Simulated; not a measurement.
## BeSe with an Se vacancy: Gradients around a point defect

Defect: an Se vacancy, cell charge +2, 53 atoms; a supercell of BeSe (zinc blende type, F-43m) built from a COD entry, with the ions relaxed around the defect (PBE).

Space group F-43m (No. 216); a = 15.2100 Å.

```
site  Wyckoff  site symmetry       x       y       z
 Be1      16e            .3m  0.3980  0.1020  0.3980
 Be3      24g           2.mm  0.7500  0.0839  0.7500
 Be5      48h            ..m  0.7525  0.9175  0.5825
Be14       4d           -43m  0.7500  0.7500  0.7500
Be18      16e            .3m  0.0832  0.5832  0.9168
Se28      48h            ..m  0.6668  0.9978  0.6668
Se31      16e            .3m  0.8333  0.8333  0.6667
Se35      16e            .3m  0.1666  0.6666  0.8334
Se41      24f           2.mm  0.0000  0.6658  0.0000
```

One atom of each set is listed; the run and its k-mesh use a cell of 53 atoms with edges of 10.76, 10.76, 10.76 Å.

The vacancy sits at fractional position (0.5000, 0.0000, 0.5000).

Computed with an electronic-structure code: DFT, PBE, plane waves and PAW, scalar-relativistic, 420 eV cutoff, Γ-centred 2×2×2 k-points, Fermi–Dirac smearing 0.01 eV, cell charge +2.

C_Q = eQV_zz/h, which is 24.18 MHz for Q = 1 b and V_zz = 10²¹ V/m²; η = (V_xx − V_yy)/V_zz.

Moments used: Q(9Be) = 52.88 mb. A dash for C_Q marks nuclei without such a moment.

Q: What gradients do the nuclei at and around the defect feel?

A: The run is not spin-polarised.

| site | atoms alike | distance (Å) | V_zz (10²¹ V/m²) | η | C_Q (MHz) |
| --- | --- | --- | --- | --- | --- |
| Be1 | 4 | 2.69 | 1.18 | 0.00 | 1.51 |
| Se28 | 12 | 3.59 | -3.07 | 0.54 | – |
| Be5 | 12 | 4.23 | -0.11 | 0.80 | -0.139 |
| Se41 | 6 | 5.08 | 0.42 | 0.15 | – |
| Be3 | 6 | 5.53 | 0.098 | 0.59 | 0.126 |
| Se31 | 4 | 6.21 | -0.52 | 0.00 | – |
| Se35 | 4 | 6.21 | -0.88 | 0.00 | – |
| Be14 | 1 | 6.59 | 0.00 | – | 0 |
| Be18 | 4 | 6.59 | 0.012 | 0.00 | 0.015 |

In the pure host every site is cubic and has no gradient, so all of these come from the defect and its images; values under about 0.05 can also be noise of the relaxation.

The defect repeats with the cell of 53 atoms, so it feels its images. Be3, Se31, Se35, Be14 and Be18 lie about as near to a second image as to the first, so V_zz and η there (zeros too) aren't those beside a lone defect. A uniform background compensates the cell's charge. The cell keeps the host's lattice, and with the defect in it the PBE pressure is 7 GPa (in a charged cell this depends on the convention for the mean potential).

Timing: the run behind this (53 atoms in its input) needed 5.4 min of wall time on one thread of Arm Neoverse V2. Launch command: `dft run input.yaml --threads 1 --pin off --max-ram 3072MiB --backend cpu --events-out ev --progress --plain --runs-dir out`. The machine was shared, so the time is rough. The program was a development build.
